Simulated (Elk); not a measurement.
## AlPt: equation of state with PBEsol

Crystal: AlPt.

```
Pt Al
1.0
     3.09155    0.00000    0.00000
     0.00000    3.09155    0.00000
     0.00000    0.00000    3.09155
Pt Al
1 1
Direct
  0.50000 0.50000 0.50000
  0.00000 0.00000 0.00000
```

Measurements of this composition are mostly on another form, of space group No. 198.

- Program: Elk 11.2.3 (patched build)
- Task: equation of state
- Functional: PBEsol
- Potentials or basis: APW+lo converged
- rgkmax: 10
- k mesh: 9 × 9 × 9
- Occupations: fermi-dirac, width 0.05 eV
- Spin: no spin polarisation

```json
{"Equilibrium volume": "14.34 Å³/atom", "Bulk modulus": "202 GPa", "Pressure derivative of the bulk modulus": "4.8"}
```

Energy against volume, from the lowest point:
```
volume (Å³/atom)  energy (meV/atom)
          13.888               8.61
          14.183               0.22
          14.478               0.00
          14.774               7.04
          15.069              20.51
          15.365              39.72
          15.660              63.99
```

All runs of the series together: 4 min on 2 threads of Arm Neoverse V2, on a shared host.

The run has no spin-orbit coupling, so splittings on Pt are missing.
